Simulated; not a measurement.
**Structures of TaAs: which is lowest?**

Plane-wave DFT with scalar-relativistic PAW potentials, cutoff 420 eV, Γ-centred meshes chosen by cell and gap, Gaussian smearing with energies taken to zero width. Every cell was relaxed (cell and atoms) in a run of its own, within the symmetry of its start. Functional: PBEsol.

Relaxed structures (starts from databases or built by putting these elements on another compound's sites):
A. Fm-3m, 2 atoms in the computed cell, a = 5.205 Å; sites (symmetry × multiplicity) Ta m-3m × 4, As m-3m × 4; start: built
B. I4_1md, 4 atoms in the computed cell, a = 3.429 Å, c = 11.582 Å; sites (symmetry × multiplicity) Ta 2mm. × 4, As 2mm. × 4; start: database

Q: Rank them by energy. Could pressure change the order?

A:
```csv
structure,group,E − E(lowest) (meV/atom),V (Å³/atom),gap on mesh (eV)
B,I4_1md,0.0,17.02,0.00
A,Fm-3m,593,17.63,0.00
```

B is lowest, 593 meV/atom under A. The lowest is also the densest of these, so pressure wouldn't bring one of the others in at first order. Other structures may lie lower than all of these, and vibrations aren't counted.

Spin-orbit coupling is left out, which matters for the bands of heavy elements.

Timing: one of the runs behind this, the PBEsol cell relaxation (2 atoms in its input), took 19 s of wall time on one thread of virtual AMD Turin (Zen 5), with a peak memory of 0.43 GiB. Launch command: `dft run input.yaml --threads 1 --pin off --max-ram 2560MiB --backend cpu --events-out ev --progress --plain --runs-dir out`. The host was shared, and the program was a development build.
